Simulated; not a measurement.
# BN with a defect (Hf on a B site): a single-point run

Wanted: field gradients for BN with a defect (Hf on a B site).

Method: DFT, PBE, plane-wave PAW, default files, scalar-relativistic.

**1. Starting point**

The structure is cubic, space group F-43m (No. 216). The conventional cell has a = 10.845 Å, b = 10.845 Å, c = 10.845 Å, α = 90.00°, β = 90.00°, γ = 90.00°. Hf (site symmetry -43m) is surrounded by 4 N at 1.57 Å. Around B (site symmetry m) lie 4 N at 1.57 Å. B (site symmetry 3m) has 4 N at 1.57 Å as nearest neighbours. B (site symmetry 2mm) is surrounded by 4 N at 1.57 Å. N (site symmetry 3m) has 1 Hf at 1.57 Å and 3 B at 1.57 Å as nearest neighbours. N (site symmetry 2mm) has 4 B at 1.57 Å as nearest neighbours. N (site symmetry m) has 4 B at 1.57 Å as nearest neighbours. Only part of the 10 independent sites is listed.

The input asks for a charge of +1 e on the cell.

Coordinates:

```cif
data_structure
_symmetry_space_group_name_H-M 'P 1'
_symmetry_Int_Tables_number 1
_cell_length_a 7.6686
_cell_length_b 7.6686
_cell_length_c 7.6686
_cell_angle_alpha 60.000
_cell_angle_beta 60.000
_cell_angle_gamma 60.000
_cell_volume 318.88
loop_
_atom_site_label
_atom_site_type_symbol
_atom_site_fract_x
_atom_site_fract_y
_atom_site_fract_z
_atom_site_occupancy
Hf1 Hf 0.00000 0.00000 0.00000 1
B1 B 0.00000 0.00000 0.33333 1
B2 B 0.00000 0.00000 0.66667 1
B3 B 0.00000 0.33333 0.00000 1
B4 B 0.00000 0.33333 0.33333 1
B5 B 0.00000 0.33333 0.66667 1
B6 B 0.00000 0.66667 0.00000 1
B7 B 0.00000 0.66667 0.33333 1
B8 B 0.00000 0.66667 0.66667 1
B9 B 0.33333 0.00000 0.00000 1
B10 B 0.33333 0.00000 0.33333 1
B11 B 0.33333 0.00000 0.66667 1
B12 B 0.33333 0.33333 0.00000 1
B13 B 0.33333 0.33333 0.33333 1
B14 B 0.33333 0.33333 0.66667 1
B15 B 0.33333 0.66667 0.00000 1
B16 B 0.33333 0.66667 0.33333 1
B17 B 0.33333 0.66667 0.66667 1
B18 B 0.66667 0.00000 0.00000 1
B19 B 0.66667 0.00000 0.33333 1
B20 B 0.66667 0.00000 0.66667 1
B21 B 0.66667 0.33333 0.00000 1
B22 B 0.66667 0.33333 0.33333 1
B23 B 0.66667 0.33333 0.66667 1
B24 B 0.66667 0.66667 0.00000 1
B25 B 0.66667 0.66667 0.33333 1
B26 B 0.66667 0.66667 0.66667 1
N1 N 0.08333 0.08333 0.08333 1
N2 N 0.08333 0.08333 0.41667 1
N3 N 0.08333 0.08333 0.75000 1
N4 N 0.08333 0.41667 0.08333 1
N5 N 0.08333 0.41667 0.41667 1
N6 N 0.08333 0.41667 0.75000 1
N7 N 0.08333 0.75000 0.08333 1
N8 N 0.08333 0.75000 0.41667 1
N9 N 0.08333 0.75000 0.75000 1
N10 N 0.41667 0.08333 0.08333 1
N11 N 0.41667 0.08333 0.41667 1
N12 N 0.41667 0.08333 0.75000 1
N13 N 0.41667 0.41667 0.08333 1
N14 N 0.41667 0.41667 0.41667 1
N15 N 0.41667 0.41667 0.75000 1
N16 N 0.41667 0.75000 0.08333 1
N17 N 0.41667 0.75000 0.41667 1
N18 N 0.41667 0.75000 0.75000 1
N19 N 0.75000 0.08333 0.08333 1
N20 N 0.75000 0.08333 0.41667 1
N21 N 0.75000 0.08333 0.75000 1
N22 N 0.75000 0.41667 0.08333 1
N23 N 0.75000 0.41667 0.41667 1
N24 N 0.75000 0.41667 0.75000 1
N25 N 0.75000 0.75000 0.08333 1
N26 N 0.75000 0.75000 0.41667 1
N27 N 0.75000 0.75000 0.75000 1
```

**2. The run**

File input.yaml:

```yaml
crystal:
  lattice:
    - [0.0, 5.4225, 5.4225]
    - [5.4225, 0.0, 5.4225]
    - [5.4225, 5.4225, 0.0]
  atoms:
    - { symbol: Hf, position: [0.0, 0.0, 0.0] }
    - { symbol: B, position: [0.0, 0.0, 0.3333333333] }
    - { symbol: B, position: [0.0, 0.0, 0.6666666667] }
    - { symbol: B, position: [0.0, 0.3333333333, 0.0] }
    - { symbol: B, position: [0.0, 0.3333333333, 0.3333333333] }
    - { symbol: B, position: [0.0, 0.3333333333, 0.6666666667] }
    - { symbol: B, position: [0.0, 0.6666666667, 0.0] }
    - { symbol: B, position: [0.0, 0.6666666667, 0.3333333333] }
    - { symbol: B, position: [0.0, 0.6666666667, 0.6666666667] }
    - { symbol: B, position: [0.3333333333, 0.0, 0.0] }
    - { symbol: B, position: [0.3333333333, 0.0, 0.3333333333] }
    - { symbol: B, position: [0.3333333333, 0.0, 0.6666666667] }
    - { symbol: B, position: [0.3333333333, 0.3333333333, 0.0] }
    - { symbol: B, position: [0.3333333333, 0.3333333333, 0.3333333333] }
    - { symbol: B, position: [0.3333333333, 0.3333333333, 0.6666666667] }
    - { symbol: B, position: [0.3333333333, 0.6666666667, 0.0] }
    - { symbol: B, position: [0.3333333333, 0.6666666667, 0.3333333333] }
    - { symbol: B, position: [0.3333333333, 0.6666666667, 0.6666666667] }
    - { symbol: B, position: [0.6666666667, 0.0, 0.0] }
    - { symbol: B, position: [0.6666666667, 0.0, 0.3333333333] }
    - { symbol: B, position: [0.6666666667, 0.0, 0.6666666667] }
    - { symbol: B, position: [0.6666666667, 0.3333333333, 0.0] }
    - { symbol: B, position: [0.6666666667, 0.3333333333, 0.3333333333] }
    - { symbol: B, position: [0.6666666667, 0.3333333333, 0.6666666667] }
    - { symbol: B, position: [0.6666666667, 0.6666666667, 0.0] }
    - { symbol: B, position: [0.6666666667, 0.6666666667, 0.3333333333] }
    - { symbol: B, position: [0.6666666667, 0.6666666667, 0.6666666667] }
    - { symbol: "N", position: [0.0833333333, 0.0833333333, 0.0833333333] }
    - { symbol: "N", position: [0.0833333333, 0.0833333333, 0.4166666667] }
    - { symbol: "N", position: [0.0833333333, 0.0833333333, 0.75] }
    - { symbol: "N", position: [0.0833333333, 0.4166666667, 0.0833333333] }
    - { symbol: "N", position: [0.0833333333, 0.4166666667, 0.4166666667] }
    - { symbol: "N", position: [0.0833333333, 0.4166666667, 0.75] }
    - { symbol: "N", position: [0.0833333333, 0.75, 0.0833333333] }
    - { symbol: "N", position: [0.0833333333, 0.75, 0.4166666667] }
    - { symbol: "N", position: [0.0833333333, 0.75, 0.75] }
    - { symbol: "N", position: [0.4166666667, 0.0833333333, 0.0833333333] }
    - { symbol: "N", position: [0.4166666667, 0.0833333333, 0.4166666667] }
    - { symbol: "N", position: [0.4166666667, 0.0833333333, 0.75] }
    - { symbol: "N", position: [0.4166666667, 0.4166666667, 0.0833333333] }
    - { symbol: "N", position: [0.4166666667, 0.4166666667, 0.4166666667] }
    - { symbol: "N", position: [0.4166666667, 0.4166666667, 0.75] }
    - { symbol: "N", position: [0.4166666667, 0.75, 0.0833333333] }
    - { symbol: "N", position: [0.4166666667, 0.75, 0.4166666667] }
    - { symbol: "N", position: [0.4166666667, 0.75, 0.75] }
    - { symbol: "N", position: [0.75, 0.0833333333, 0.0833333333] }
    - { symbol: "N", position: [0.75, 0.0833333333, 0.4166666667] }
    - { symbol: "N", position: [0.75, 0.0833333333, 0.75] }
    - { symbol: "N", position: [0.75, 0.4166666667, 0.0833333333] }
    - { symbol: "N", position: [0.75, 0.4166666667, 0.4166666667] }
    - { symbol: "N", position: [0.75, 0.4166666667, 0.75] }
    - { symbol: "N", position: [0.75, 0.75, 0.0833333333] }
    - { symbol: "N", position: [0.75, 0.75, 0.4166666667] }
    - { symbol: "N", position: [0.75, 0.75, 0.75] }
total_charge: 1
kpoints:
  mp_grid: { grid: [3, 3, 3] }
scf:
  occupations: { method: fermi_dirac, width: 0.01 }
  max_iter: 100
hamiltonian:
  xc: pbe
  pseudopotentials: { kind: paw }
output:
  forces: true
  stress: true
  populations: true
  efg:
    quadrupole_moments_barn: { Hf: 3.365, B: 0.04059, "N": 0.02044 }
    contact_densities: true
magnetization:
  spin_polarized: true
  initial_magnetization: 7
```

On the command line:

```bash
$ dft run input.yaml --threads 1 --pin off --max-ram 3072MiB --backend cpu --events-out ev --progress --plain --runs-dir out
```

**Question.** How will this run end, and is anything wrong with its input?

The program finished normally, with warnings (gradients without spin orbit, seeded moment not kept). It gives a pressure of 41 GPa and a largest force of 27.8 eV/Å, which is large; a structure far from rest gives such values too, whatever the setting.

Look at the input: magnetization.spin_polarized is true; magnetization.initial_magnetization is 7. What could go wrong: unrealistic starting moment. The run ends with a total moment of 0.00 μB. It still converged here, which does not make the setting sound.

Run again and compare: delete magnetization.spin_polarized and magnetization.initial_magnetization (the default then holds).

Time and hardware: of two timed runs behind this (inputs of 54 atoms), the shorter took 53 s of wall time and the longer 2.5 min, on one thread of Arm Neoverse V2. The hosts were shared, and the program was a development build.
